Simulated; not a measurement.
## Nuclear-site quantities of YSe as the cell is scaled

```
Y Se
1.0
     0.00000    2.87500    2.87500
     2.87500    0.00000    2.87500
     2.87500    2.87500    0.00000
Y Se
1 1
Direct
  0.00000 0.00000 0.00000
  0.50000 0.50000 0.50000
```

Atoms are numbered in the order listed.

The cell is COD entry 1527462, as deposited and not checked against the literature; nothing was relaxed.

Spin polarisation is left out, and whether a magnetic state lies lower isn't shown here.

All numbers below come from DFT, PBE, all-electron PAW with datasets made for the crystal, scalar-relativistic.

The runs use a Γ-centred 7×7×7 k mesh, Fermi–Dirac smearing of 0.03 eV, cutoff 220 eV (chosen by the program for this cell), no spin polarisation.

The contact density is the mean electron density over the nuclear volume; its changes follow the s electrons' response to bonding and compression. Changes below are taken from the unscaled cell, where it is 443952 e/Å³ at Y1, 262939 e/Å³ at Se2.

The datasets are made afresh for each cell, so very small changes are uncertain.

(1) Does compression raise or lower the contact density at Se2?

(2) Tabulate the changes with volume.

## Answers

(1) It lowers it, by 1.90 e/Å³ over the whole range.

(2) 
| V/V(cell) | P (GPa) | Δρ(0) Y1 (e/Å³) | Δρ(0) Se2 (e/Å³) |
| --- | --- | --- | --- |
| 0.9405 | 6.6 | 0.63 | -0.86 |
| 1.0000 | 0.9 | 0.00 | 0.00 |
| 1.0600 | -3.3 | -0.56 | 1.04 |

Cost: 3 timed runs behind this (inputs of 2 atoms) took 3 to 11 s of wall time each, on one thread (processor not recorded). The program was a development build.
